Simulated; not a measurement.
# Cu: the effect of functional

Cu:

```
Cu
1.0
     1.21029   -3.94969    0.00000
     1.21029    3.94969    0.00000
     0.00000    0.00000    2.45888
Cu
2
Cartesian
  1.2103 -2.8922 1.8442
  1.2103 2.8922 0.6147
```

This isn't the form of Cu at room conditions, which is fcc.

The cell isn't the ideal one: volume scaled by 0.98.

Alike in all runs:

* Program: an electronic-structure code
* Task: single point
* Potentials or basis: all-electron LAPW, scalar-relativistic
* Cutoff: 335 eV (chosen from the basis error)
* Basis error allowed: 0.001 eV/atom
* k mesh: 11 × 11 × 11
* Occupations: fermi-dirac, width 0.05 eV
* Spin: no spin polarisation

One run gave: pressure 3.3 GPa; largest force 0.03 eV/Å. Which functional did it use?
A. r2SCAN
B. PBEsol
C. LDA

A.

```csv
functional,pressure (GPa),largest force (eV/Å)
LDA,-4.7,0.02
PBEsol,1.6,0.02
r2SCAN,3.3,0.03
```

Time and hardware: 3 timed runs behind this (inputs of 2 atoms) needed 91 s to 2 min of wall time each, on one thread of Intel Xeon at 2.5 GHz (Skylake/Cascade Lake). The hosts were shared with other jobs. The program was a development build.
